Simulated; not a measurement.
Run on Fe (P-1) — exchange couplings and spin waves by the force theorem

Theory: DFT, PBEsol, PAW with the program's default frozen-core files, scalar-relativistic.

Command: `dft run input.yaml --threads 2 --pin off --max-ram 4096MiB --backend cpu --events-out ev --progress --plain --runs-dir out`

```yaml
crystal:
  lattice:
    - [2.4153734936, 0.0, 0.0]
    - [1.2012560615, 2.3586740141, 0.0]
    - [0.0072576999, -0.0001609533, 4.2730867543]
  atoms:
    - { symbol: Fe, position: [0.86300463, 0.77051534, 0.7500009], spin: 2.5 }
    - { symbol: Fe, position: [0.13699537, 0.22948466, 0.2499991], spin: 2.5 }
magnetization:
  spin_polarized: true
kpoints:
  mp_grid: { grid: [12, 11, 6] }
  band_path:
    path:
      - [0.0, 0.0, 0.0]
      - [0.0, 0.0, 0.5]
      - [0.0, 0.5, 0.0]
      - [0.0, 0.0, 0.0]
      - [-0.5, 0.0, 0.0]
      - [-0.5, -0.5, -0.5]
      - [0.0, 0.0, 0.0]
      - [-0.5, -0.5, 0.0]
      - [-0.5, 0.0, -0.5]
    npoints: 8
scf:
  occupations: { method: fermi_dirac, width: 0.05 }
  lower_state_search: "off"
hamiltonian:
  xc: pbesol
  pseudopotentials: { kind: paw }
output:
  eigenvalues: false
  eigenstates:
    nscf_kmesh: { grid: [12, 11, 6] }
    top_band: c21
    exchange_couplings: { magnetic: [{ species: Fe }] }
```

The program prints:

```
settings of this run that can trade accuracy for cost: output.eigenvalues: false. Do not mix this run's numbers with those of runs without the same settings; the input reference describes each key
Engine: dft
Pseudopotentials: kind: paw
Pseudopotential: Fe, paw, valence charge 16, recommended cutoff 420 eV (normal), Fe.paw
Functional definition: PBEsol
  exchange = pbesol_x
  correlation = pbesol_c
Crystal: 2 atoms, lattice volume = 24.344 Å³
Basis set: ecut = 420 eV, 467 PW (Γ)
Bands: 23, of which v1, the nominal top of the filled ones, is band 16 counted from 1 (15 counted from 0)
Symmetry: 2 space group operations
Space group: P-1 (ITA 2), of the structure as read, at distance tolerance 2.9e-5 Å
Magnetic group: BNS 2.4 (UNI 4), of the structure as read, at distance tolerance 2.9e-5 Å
k-points: 398 of 792
Non-local potential: Fe, projectors of the file, l = 0: 3, l = 1: 2, l = 2: 3, l = 3: 1
PAW form: soft (Blöchl's): semilocal exchange-correlation on the pseudo side does not see the compensation charge
PAW frozen core: Fe, regenerated for the run's functional, and the local potential with it (the file was generated under x = pbe(κ = 0.804, μ = 0.2195149727645171), c = pbe(β = 0.06672455060314922))
PAW one-centre angular grid: Fe, 590 points (default); XC on 64 Gauss nodes
Initial density: superposition of atomic densities (chi_scale 0.1, normalization cell)
Starting moments: Σ|m| = 5 μB on 2 of 2 sites
Initial wavefunctions: pseudopotential atomic-orbital guess
Functional: x = pbesol(κ = 0.804, μ = 0.12345679012345678), c = pbesol(β = 0.046)
iter 1 solved again at ethr=2.14e-3 eV; its pass at ethr=3.10e-3 eV (dr2=6.84e-1 eV) is discarded
SCF iter   1: F=—  HF=-8897.065059 eV  |F-HF|=—  |Δ(HF+E_count)|=         —  Δρ=5.04e-2 (↑2.75e-2 ↓5.04e-2)  dr2=6.85e-1  dr2_m=1.01e-1  M=4.750 μB ∫|m|=4.772 μB  β_m=1.00  ethr=2.14e-3  ⟨swp⟩=1.0  Hψ=91609  notcnv=0
preconditioner: auto → none  [metal: Δε(μ)=0.001 eV  Ē_g=8.269 eV  σ=0.050 eV  W_gap=0.01  n_scr=4 (ndim 8)  ℏωp=30.1 eV  f_vac=0.000  D(μ)=2.69/eV (n_scr^D=36)  sad-step TF]
SCF iter   2: F=—  HF=-8897.137499 eV  |F-HF|=—  |Δ(HF+E_count)|=   7.24e-2  Δρ=2.73e-2 (↑6.02e-3 ↓2.73e-2)  dr2=1.23e-1  dr2_m=3.81e-2  M=4.809 μB ∫|m|=4.917 μB  β_m=1.00  ethr=2.14e-3  ⟨swp⟩=2.0  Hψ=26949  notcnv=0
[...]
Harris-Foulkes:  -8897.233499 eV  (|F-HF|=6.44e-10)
Internal energy: -8897.216325 eV  (E = F + TS)
E sigma→0 (E₀):  -8897.224912 eV
Entropy (-TS):   -0.017174 eV (-8.587 meV/atom)
Fermi energy:    17.088535 eV
--- Per-component energies (eV) ---
  E_band       = -467.268485
  E_kinetic    = 697.561482
  E_local      = -4310.626731  (includes V_loc(G=0)·N_el)
  E_nonlocal   = 443.571651
  E_hartree    = 1800.418047
  E_xc         = -232.500697
  E_vxc        = -300.546983  (∫ρ·V_xc dr)
  E_paw        = -2671.932558  (= ΣΔE_a)
  E_vpaw       = -598.064197  (= ΣTr[D̂ρ^β])
  E_aug_tail   = 0.001691  (compensation charges beyond the density's cutoff)
  E_ewald      = -4624.067613
  E_core_change = 0.358403  (= ΣΔE_core)
  E_smearing   = -0.017174  (= −TS)
  E_closure    = 0.000000  (closes the sum)
  Σ components = -8897.233499   (vs F -8897.233499, Δ=0.00e0)
--- Band table (eV; the first three rows and the last of 796) ---
  k-point 0 ↑: bands = ["-70.8604", "-70.8085", "-37.1672", "-36.9355", "-36.8688", "-36.8524", "-36.7883", "-36.7794", "8.6168", "12.2249", "14.1766", "14.2510", "14.9739", "14.9839", "15.3438", "15.3978", "15.8851", "16.1018", "16.5854", "16.6562", "22.6887", "34.9530", "39.1262"]
  k-point 1 ↑: bands = ["-70.8570", "-70.8120", "-37.1469", "-36.9329", "-36.8729", "-36.8720", "-36.7877", "-36.7800", "8.8673", "12.1334", "14.1747", "14.2331", "14.8828", "15.0966", "15.2652", "15.3242", "15.8055", "15.9885", "16.1640", "16.5492", "24.0136", "35.2508", "37.3359"]
  k-point 2 ↑: bands = ["-70.8475", "-70.8215", "-37.0911", "-36.9449", "-36.9061", "-36.8839", "-36.7861", "-36.7817", "9.5857", "11.6523", "14.1997", "14.2211", "14.6541", "14.6593", "15.1587", "15.1990", "15.4751", "16.1579", "16.2503", "16.2634", "26.8558", "33.8803", "36.1293"]
  k-point 397 ↓: bands = ["-67.8647", "-67.8376", "-34.3766", "-34.3290", "-34.1666", "-34.1105", "-34.0403", "-33.9912", "13.8765", "14.5389", "14.8837", "15.8621", "17.0071", "17.3623", "17.9568", "19.0101", "19.1738", "19.4888", "20.1078", "22.5436", "26.1464", "26.8649", "30.6302"]
settings of this run that can trade accuracy for cost: output.eigenvalues: false. Do not mix this run's numbers with those of runs without the same settings; the input reference describes each key
```

exchange_couplings.tsv:

```
# site	partner	cell_1	cell_2	cell_3	displacement_x_ang	displacement_y_ang	displacement_z_ang	distance_ang	coupling_mev
# format = dft-exchange-couplings/3
# nscf_kmesh_grid = 12 11 6
# n_bands = 37
# mesh_fermi_ev = 17.089
# occupation_method = fermi_dirac
# smearing_width_ev = 0.05
# xc_rung = gga
# a1_ang = 2.4154 0 0
# a2_ang = 1.2013 2.3587 0
# a3_ang = 0.0072577 -0.00016095 4.2731
# atom = 0 Fe magnetic 0.863 0.77052 0.75 2.5179 3.6413 0.027813 -
# atom = 1 Fe magnetic 0.137 0.22948 0.25 2.5179 3.6413 0.027813 -
# moments = constrained
# kernel_scale = 1.0061
# constrained_moments_mub = 2.5217 2.5217
# turning_moments_mub = 2.5179 2.5179
# rigid_open_turn_ev = -0.013871
# field_residual = 0.0069089
# moved_by_upper_bands = 0.0059689
# mean_field_moved_by_upper_bands = 0.0088458
# mean_field_temperature_k = 896.5
# mean_field_q_frac = 0 0 0.33333
# no_ordering_temperature = state_not_lowest
# no_stiffness = state_not_lowest
# whole_within_ang = 12.819
0	0	-1	0	0	-2.4154	0	0	2.4154	26.68
0	0	1	0	0	2.4154	0	0	2.4154	26.68
1	1	-1	0	0	-2.4154	0	0	2.4154	26.68
1	1	1	0	0	2.4154	0	0	2.4154	26.68
0	1	1	0	0	0.0082447	-1.276	-2.1366	2.4886	8.2863
1	0	-1	0	0	-0.0082447	1.276	2.1366	2.4886	8.2863
0	1	1	0	1	0.015502	-1.2762	2.1365	2.4887	8.2337
1	0	-1	0	-1	-0.015502	1.2762	-2.1365	2.4887	8.2337
0	0	0	-1	0	-1.2013	-2.3587	0	2.647	9.2818
0	0	0	1	0	1.2013	2.3587	0	2.647	9.2818
1	1	0	-1	0	-1.2013	-2.3587	0	2.647	9.2818
1	1	0	1	0	1.2013	2.3587	0	2.647	9.2818
0	0	-1	1	0	-1.2141	2.3587	0	2.6528	7.4978
0	0	1	-1	0	1.2141	-2.3587	0	2.6528	7.4978
1	1	-1	1	0	-1.2141	2.3587	0	2.6528	7.4978
1	1	1	-1	0	1.2141	-2.3587	0	2.6528	7.4978
0	1	0	1	1	-1.1986	1.0825	2.1365	2.6783	13
1	0	0	-1	-1	1.1986	-1.0825	-2.1365	2.6783	13
0	1	0	1	0	-1.2059	1.0826	-2.1366	2.6816	12.826
[...]
```

magnon_bands.tsv:

```
# distance_inv_ang	q_1	q_2	q_3	is_on_mesh	least_cost_mev	mode	energy_mev	sense
# format = dft-magnon-bands/1
# nscf_kmesh_grid = 12 11 6
# whole_turn_by_bands_mev = 27.813
# magnetic_atoms = 0 1
# least_rotation_mev = -34.408
# least_rotation_q_frac = 0 0 0.33333
# least_rotation_pattern = 1 0 0.50128 -0.86529
# least_rotation_in_cell_mev = 188.56
# least_rotation_in_cell_q_frac = 0 0 0
# least_rotation_in_cell_pattern = 1 0 -1 -5.9292e-14
0	0	0	0	1	0	1	0	1
0	0	0	0	1	0	2	149.78	1
0.091901	0	0	0.0625	0	-4.0128	1	-3.1874	1
0.091901	0	0	0.0625	0	-4.0128	2	144.37	1
0.1838	0	0	0.125	0	-14.149	1	-11.239	1
0.1838	0	0	0.125	0	-14.149	2	129.76	1
0.2757	0	0	0.1875	0	-25.803	1	-20.496	1
0.2757	0	0	0.1875	0	-25.803	2	109.67	1
0.3676	0	0	0.25	0	-34.067	1	-27.06	1
0.3676	0	0	0.25	0	-34.067	2	87.69	1
0.4595	0	0	0.3125	0	-35.637	1	-28.307	1
0.4595	0	0	0.3125	0	-35.637	2	65.684	1
0.5514	0	0	0.375	0	-29.279	1	-23.257	1
0.5514	0	0	0.375	0	-29.279	2	44.074	1
0.6433	0	0	0.4375	0	-15.337	1	-12.182	1
0.6433	0	0	0.4375	0	-15.337	2	23.117	1
0.7352	0	0	0.5	1	4.7005	1	3.7337	1
0.7352	0	0	0.5	1	4.7005	2	3.9	1
0.92537	0	0.0625	0.4375	0	-5.9113	1	-4.6955	1
0.92537	0	0.0625	0.4375	0	-5.9113	2	28.877	1
1.1155	0	0.125	0.375	0	-4.9675	1	-3.9458	1
1.1155	0	0.125	0.375	0	-4.9675	2	64.601	1
1.3057	0	0.1875	0.3125	0	-1.5663	1	-1.2441	1
1.3057	0	0.1875	0.3125	0	-1.5663	2	112.35	1
1.4959	0	0.25	0.25	0	14.22	1	11.295	1
1.4959	0	0.25	0.25	0	14.22	2	173.47	1
1.686	0	0.3125	0.1875	0	37.085	1	29.457	1
1.686	0	0.3125	0.1875	0	37.085	2	227.02	1
1.8762	0	0.375	0.125	0	65.436	1	51.978	1
1.8762	0	0.375	0.125	0	65.436	2	246.53	1
2.0664	0	0.4375	0.0625	0	121.14	1	96.228	1
2.0664	0	0.4375	0.0625	0	121.14	2	233.3	1
2.2566	0	0.5	0	0	163.99	1	130.26	1
2.2566	0	0.5	0	0	163.99	2	212.75	1
[...]
```

In the table E = −Σ J e_i·e_j over ordered pairs, so positive J favours parallel moments; the file's long notes are left out. The flag state_not_lowest says that some rotation lowers the energy by these couplings, so the mean-field temperature in the header isn't an ordering temperature of this state, and negative spin-wave energies mark the unstable rotations. Convergence in k wasn't tested.

Site moments (μB): Fe1 2.51, Fe2 2.51. Cell moment 5.00 μB.

The magnetic group in the log treats spin as a scalar label, without spin–orbit coupling.

The PAW files were made with PBE; the program remakes their cores once for the run's functional and then keeps them frozen. The runs typed with the search for lower states off end where their start leads. The magnetic state is the one that this cell and start allow. It needn't be the compound's measured order, which may need a larger cell or be absent.

It took 11 min on 2 threads of Arm Neoverse V1, on a shared host, peak memory 1 GiB.
